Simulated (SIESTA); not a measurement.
ThIr2:

```
Th Ir
1.0
     0.00000    3.82100    3.82100
     3.82100    0.00000    3.82100
     3.82100    3.82100    0.00000
Th Ir
2 4
Direct
  0.75000 0.75000 0.75000
  0.50000 0.50000 0.50000
  0.12500 0.62500 0.12500
  0.12500 0.12500 0.62500
  0.62500 0.12500 0.12500
  0.12500 0.12500 0.12500
```

| Property | Result |
| --- | --- |
| Program | SIESTA 5.4.2 |
| Task | relaxation of cell and atoms |
| Functional | B86bPBE |
| Potentials or basis | PseudoDojo 0.4 standard with unnamed-code NC actinides (PBE files) |
| Basis | DZP (energy shift 0.003 Ry; two zetas on semicore shells) |
| Grid cutoff | 800 Ry |
| Energy shift | 0.003 Ry |
| k mesh | 6 × 6 × 6 |
| Occupations | fermi-dirac, width 0.05 eV |
| Spin | no spin polarisation |

At the start: pressure 21.2 GPa; volume 18.60 Å³/atom.

**Question.** Where does the relaxation end?

**Answer.** Over 4 steps the energy falls by 99.2 meV/atom and the volume is 20.20 Å³/atom (+8.7 %); space group Fd-3m (No. 227, to 0.05 Å).

Step by step:
| step | energy change (eV) | largest force (eV/Å) | pressure (GPa) | volume (Å³) |
| --- | --- | --- | --- | --- |
| 1 | 0.0000 | 0.0000 | 21.19 | 111.57 |
| 2 | -0.4080 | 0.0000 | 11.45 | 115.69 |
| 3 | -0.5953 | 0.0001 | 0.25 | 121.08 |
| 4 | -0.5954 | 0.0000 | -0.04 | 121.23 |

Final structure:
```cif
data_structure
_symmetry_space_group_name_H-M 'P 1'
_symmetry_Int_Tables_number 1
_cell_length_a 5.5553
_cell_length_b 5.5553
_cell_length_c 5.5553
_cell_angle_alpha 60.000
_cell_angle_beta 60.000
_cell_angle_gamma 60.000
_cell_volume 121.23
loop_
_atom_site_label
_atom_site_type_symbol
_atom_site_fract_x
_atom_site_fract_y
_atom_site_fract_z
_atom_site_occupancy
Th1 Th 0.75000 0.75000 0.75000 1
Th2 Th 0.50000 0.50000 0.50000 1
Ir1 Ir 0.12500 0.62500 0.12500 1
Ir2 Ir 0.12500 0.12500 0.62500 1
Ir3 Ir 0.62500 0.12500 0.12500 1
Ir4 Ir 0.12500 0.12500 0.12500 1
```

Caveat: short orbitals over semicore shells can move pressures by several GPa; the potentials were made for another functional, which shifts forces and pressure; the basis of atomic orbitals isn't converged, which shifts pressures, moduli and gaps.

Time and hardware: the B86bPBE cell relaxation behind this (6 atoms in its input) took 16 min on one thread of Arm Neoverse V1. The command was `siesta ThIr2.fdf > ThIr2.out 2>&1`. The host was shared, so the time is rough.
